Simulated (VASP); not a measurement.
A run of VASP 6.6.1:

INCAR

```
PREC = Accurate
ENCUT = 520
EDIFF = 1E-6
ISMEAR = 0
SIGMA = 0.02
LREAL = F
LASPH = T
NELM = 100
ALGO = Normal
ISIF = 2
LWAVE = F
LCHARG = F
GGA = PE
NBANDS = 14
```

File KPOINTS:

```
Automatic mesh
0
Gamma
  12 12 12
```

POSCAR

```
MgO2
1.0
    1.6032181857      0.9256184511      3.4865329074
   -1.6032181857      0.9256184511      3.4865329074
    0.0000000000     -1.8512369021      3.4865329074
Mg O
1 2
Direct
    0.0000000000      0.0000000000      0.0000000000
    0.4288770724      0.4288770724      0.4288770724
    0.5711229276      0.5711229276      0.5711229276
```

Potentials or basis: VASP PAW PBE potentials, release 64 (Mg, O).

Launch:

```console
$ cat potpaw_PBE.64/Mg/POTCAR potpaw_PBE.64/O/POTCAR > POTCAR
$ mpirun -np 1 vasp_std > vasp.out
```

Hardware: 1 thread of Intel(R) Xeon(R) 6975P-C (Granite Rapids) (shared host).

Estimate the wall time of this run.

Run time: 46 s on 1 thread of Intel(R) Xeon(R) 6975P-C (Granite Rapids), with other jobs on the host, peak memory 0.22 GiB. Counts: scf iterations 13, k points 189.
